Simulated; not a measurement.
Something may be wrong with this calculation of TaTi.

File input.yaml:

```yaml
crystal:
  lattice:
    - [1.632875675, -2.29749265, 0.0]
    - [1.632875675, 2.29749265, 0.0]
    - [0.0, 0.0, 4.68412869]
  atoms:
    - { symbol: Ta, position: [0.0, 0.0, 0.0], spin: 2.0 }
    - { symbol: Ti, position: [0.5, 0.5, 0.5] }
hamiltonian:
  xc: pbesol
  pseudopotentials: { kind: paw }
kpoints:
  mp_grid: { grid: [10, 10, 6] }
  band_path:
    path:
      - [[0.0, 0.0, 0.0], [0.3762809924, 0.3762809924, 0.0], [0.0, 0.5, 0.0], [0.0, 0.5, 0.5], [0.3762809924, 0.3762809924, 0.5], [0.0, 0.0, 0.5], [0.0, 0.0, 0.0], [-0.5, 0.5, 0.0], [-0.3762809924, 0.6237190076, 0.0], [-0.3762809924, 0.6237190076, 0.5], [-0.5, 0.5, 0.5], [-0.5, 0.5, 0.0]]
      - [[0.0, 0.0, 0.5], [-0.5, 0.5, 0.5]]
    npoints: 14
scf:
  occupations: { method: fermi_dirac, width: 0.05 }
  n_extra_bands: 6
  max_iter: 100
output:
  forces: true
  stress: true
  eigenvalues: true
  fatbands: false
```

Potentials or basis: built-in PAW.

Launch:

```bash
$ dft run input.yaml --threads 2 --pin off --max-ram 5632MiB --backend cpu --events-out ev --progress --plain --runs-dir out
```

Output:

```text
Error: inconsistent input (magnetization.spin_polarized): false but per-atom `spin:`, `per_species`, `initial_magnetization`, `magnetic_field`, or `spin_locking` is set
```

**Question.** What happened, and what is wrong with the input?

**Answer.** The program refused the input. The input holds a flaw that was put in on purpose: a moment without spin polarisation (magnetization = left out; crystal.atoms[0].spin = 2).
